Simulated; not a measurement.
# Property card for AlGaN$_{2}$

Level of theory: DFT r2SCAN, scalar-relativistic, plane waves, PAW.

Settings: cutoff 500 eV, Γ-centred mesh 12×12×6 on the computed 4-atom cell, Gaussian smearing of 0.02 eV; no spin polarisation.

The structure is relaxed at this level of theory with its symmetry kept. Whether it is the stable form of this composition wasn't checked.

```cif
data_structure
_symmetry_space_group_name_H-M 'P3m1'
_symmetry_Int_Tables_number 156
_cell_length_a 3.1434
_cell_length_b 3.1434
_cell_length_c 5.0931
_cell_angle_alpha 90.000
_cell_angle_beta 90.000
_cell_angle_gamma 120.000
_cell_volume 43.58
loop_
_atom_site_label
_atom_site_type_symbol
_atom_site_symmetry_multiplicity
_atom_site_Wyckoff_symbol
_atom_site_fract_x
_atom_site_fract_y
_atom_site_fract_z
_atom_site_occupancy
Al1 Al 1 a 0.00000 0.00000 0.99931 1
Ga1 Ga 1 c 0.66667 0.33333 0.49730 1
N1 N 1 c 0.66667 0.33333 0.11220 1
N2 N 1 a 0.00000 0.00000 0.62758 1
```

Task: Formation energy from the elements' standard states (uncorrected)?

Result: -1.134 eV/atom.

Task: Generalised Kohn–Sham band gap?

Result: 3.39 eV, direct at Γ.

Task: Löwdin character of the top 1 eV of the valence band?

Result: N 2p 89 %.

Task: Löwdin character of the lowest 1 eV of the conduction band?

Result: N 2s 39 %, Ga 4s 25 %, N 2p 13 %, Al 3s 10 %.

Task: Electron masses at the edge by Cartesian direction of the standard setting (m_e; degenerate bands sorted by energy; no spin-orbit coupling)?

Result: x: 0.24; y: 0.24; z: 0.24.

Task: Hole masses at the edge by Cartesian direction of the standard setting (m_e; degenerate bands sorted by energy; no spin-orbit coupling)?

Result: x: 2.1, 0.26; y: 2.1, 0.26; z: 3.4, 3.4.

Task: Bulk modulus?

Result: 204 GPa.

Task: Its pressure derivative?

Result: 4.1.

Task: Electronic dielectric constant xx, yy, zz of the standard setting (independent particles)?

Result: 4.7, 4.7, 4.9.

Task: Bader charges (e)?

Result: Al (1 in the cell) 2.48, Ga (1 in the cell) 1.65, N (1 in the cell) -2.27, N (1 in the cell) -1.87.

Time and hardware: 14 of the runs behind this needed 4.1 s to 2.4 min of wall time each (median 25 s), on one thread of Intel Xeon 6975P-C (Granite Rapids) or Intel Xeon Platinum 8488C (Sapphire Rapids), where recorded. For example: r2SCAN fixed-volume relaxation (7 runs), 19 to 31 s each; r2SCAN cell relaxation, 38 s; r2SCAN single point, 55 s. Launch command of the longest: `dft run input.yaml --threads 1 --pin off --max-ram 2560MiB --backend cpu --events-out ev --progress --plain --runs-dir out`. Each time covers all that its run computed. Some hosts were shared with other jobs. The program was a development build.
